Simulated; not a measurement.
# Which way does AgBr + CsI ⇌ AgI + CsBr run?

Plane-wave DFT with scalar-relativistic PAW potentials, cutoff 420 eV, Γ-centred meshes chosen by cell and gap, Gaussian smearing with energies taken to zero width. Every cell was relaxed (cell and atoms) in a run of its own, within the symmetry of its start. Functional: PBE.

Total energies hold large constants for each element; a whole number of eV per atom of each element is taken off below, which cancels in a balanced reaction.

```tsv
compound	lowest structure computed	structures tried	V (Å³/atom)	gap on mesh (eV)	E (eV per formula unit, common shift removed)
AgBr	P6_3mc	8	31.44	1.14	-0.4461
CsI	Fm-3m	5	60.58	3.87	-2.8170
AgI	F-43m	4	36.40	1.34	-0.0072
CsBr	Fm-3m	4	50.01	4.29	-3.5624
```

Work out the reaction energy at 0 K.

ΔE = E(AgI) + E(CsBr) − E(AgBr) − E(CsI) = -0.307 eV, or -30 kJ per mole of reaction (-77 meV/atom). The right side is lower: Ag takes I and Cs takes Br. Pauling's electronegativities (Cs 0.79, Ag 1.93; Br 2.96, I 2.66) would pair Cs with Br, the most ionic bond; the result follows that. All four are computed as solids; where they are solids at ordinary conditions entropy changes little. A lower structure that wasn't tried would shift the value, and mixed crystals may lie lower than either side. This functional puts AgBr lowest in P6_3mc, which isn't its usual phase at room temperature. This functional puts CsI lowest in Fm-3m, which isn't its usual phase at room temperature. This functional puts CsBr lowest in Fm-3m, which isn't its usual phase at room temperature.

Spin-orbit coupling is left out, which matters for the bands of heavy elements.

Timing: 4 timed runs behind this (PBE cell relaxation; inputs of 2 to 4 atoms) took 2.7 to 64 s of wall time each, on 1 to 2 threads of Arm Neoverse V2 or Intel Xeon 6975P-C (Granite Rapids), where recorded. Some hosts were shared, so the times are rough. The program was a development build.
